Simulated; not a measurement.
CuPd:

```
Pd Cu
1.0
     1.51733   -2.19697    0.00000
     1.51733    2.19697    0.00000
     0.00000    0.00000    4.18800
Pd Cu
1 1
Direct
  0.50000 0.50000 0.50000
  0.00000 0.00000 0.00000
```

The cell comes from a database or a generator and needn't be the stable form of this composition.

```yaml
Program: an electronic-structure code
Task: single point
Functional: PBEsol
Potentials_or_basis: built-in PAW
Cutoff: "420 eV (not typed: the program's choice for these potentials)"
k_mesh: 11 × 11 × 7
Occupations: fermi-dirac, width 0.05 eV
Spin: no spin polarisation
```

On this cell: pressure -8.4 GPa; largest force under 0.003 eV/Å; band gap on the k mesh none (metal or under the smearing width).

The same run follows on a disturbed copy (atoms moved at random, drawn with an rms of 0.05 Å):

```xyz
2
Lattice="1.5173 -2.1970 0.0000 1.5173 2.1970 0.0000 0.0000 0.0000 4.1880" Properties=species:S:1:pos:R:3 pbc="T T T"
Pd    1.4962   -0.0181    2.0930
Cu    0.0474    0.0556    0.0285
```

What changes?

The energy (extrapolated to zero smearing) moves by +5.0 meV/atom; pressure -8.2 GPa; largest force 0.314 eV/Å; band gap on the k mesh none (metal or under the smearing width).

Forces in eV/Å, atoms in the order of the input:
```
Pd   0.233 -0.026  0.208
Cu  -0.233  0.026 -0.209
```

Stress tensor (GPa, compression positive):
```
-8.28 -0.08  0.33
-0.08 -8.66 -0.02
 0.33 -0.02 -7.58
```

Caveats: the PAW data sets come from PBE, with cores solved anew for the run's functional, which leaves a small shift of forces and pressure.

Timing: of two timed runs behind this (PBEsol single point; inputs of 2 atoms), the shorter needed 3.8 s of wall time and the longer 18 s, on one thread of Intel Xeon at 2.3 GHz. Launch command: `dft run input.yaml --threads 1 --pin off --max-ram 3584MiB --backend cpu --events-out ev --progress --plain --runs-dir out`. The hosts were shared, so the times are rough. The program was a development build.
